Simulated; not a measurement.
## MnAl6 (Cmcm)

Computed with DFT PBEsol, scalar-relativistic, plane waves, PAW.

Settings: cutoff 420 eV, Γ-centred mesh 8×8×4 on the computed 14-atom cell, Gaussian smearing of 0.10 eV; no spin polarisation.

The structure is relaxed at this level of theory with its symmetry kept. Whether it is the stable form of this composition wasn't checked.

```
CELL_PARAMETERS angstrom
3.74378 -3.20590 0.00000
3.74378 3.20590 0.00000
0.00000 0.00000 8.75565
ATOMIC_POSITIONS crystal
Mn 0.45727 0.54273 0.75000
Mn 0.54273 0.45727 0.25000
Al 0.60358 0.03097 0.75000
Al 0.39642 0.96903 0.25000
Al 0.32689 0.32689 0.00000
Al 0.67311 0.67311 0.50000
Al 0.67311 0.67311 0.00000
Al 0.32689 0.32689 0.50000
Al 0.85852 0.14148 0.10018
Al 0.14148 0.85852 0.60018
Al 0.85852 0.14148 0.39982
Al 0.14148 0.85852 0.89982
Al 0.03097 0.60358 0.25000
Al 0.96903 0.39642 0.75000
```

```json
{
 "Space group": "Cmcm (No. 63)",
 "Volume per atom": "15.01 Å³",
 "Formation energy from the elements' standard states (uncorrected)": "-0.161 eV/atom",
 "Kohn–Sham band gap": "none (metal)",
 "Density of states at the Fermi level": "4.19 states/eV per cell",
 "Löwdin character within 0.5 eV of the Fermi level": "Al 3p 43 %, Mn 3d 40 %, Al 3s 12 %, unprojected 4 %",
 "Bulk modulus": "109 GPa",
 "Its pressure derivative": "4.2"
}
```

Spin polarisation was left out, and a magnetic state may lie lower.

A ferromagnetic start lost its moments in a first run, so spin was left out; other magnetic orders weren't tried.

Cost: 9 runs of about 12 core-minutes in all, on Oxide Virtual Turin-like Processor (Zen 5) (shared hosts).